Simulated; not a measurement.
Crystal: Ni.

```xyz
1
Lattice="0.0000 1.7376 1.7376 1.7376 0.0000 1.7376 1.7376 1.7376 0.0000" Properties=species:S:1:pos:R:3 pbc="T T T"
Ni    0.0000    0.0000    0.0000
```

Base run:

```yaml
Program: an electronic-structure code
Functional: RPBE
Potentials_or_basis: all-electron LAPW, scalar-relativistic
Cutoff: 320 eV (chosen from the basis error)
Basis_error_allowed: 0.001 eV/atom
k_mesh: 13 × 13 × 13
Occupations: fermi-dirac, width 0.05 eV
Spin: collinear spin, ferromagnetic start
Starting_moments: "[1.0] μB"
```

Its results: pressure 13.9 GPa; net moment 0.63 μB per cell; site moments Ni +0.66 μB.

**Question.** The run is repeated on the same cell with these changes: functional from RPBE to r2SCAN. What comes out?

**Answer.** Pressure 0.2 GPa; net moment 0.71 μB per cell; site moments Ni +0.76 μB.

Timing: of two timed runs behind this, the shorter took 8.2 s of wall time and the longer 16 s, on 2 threads of Intel Xeon 6975P-C (Granite Rapids) or Intel Xeon Platinum 8488C (Sapphire Rapids). The hosts were shared with other jobs. The program was a development build.
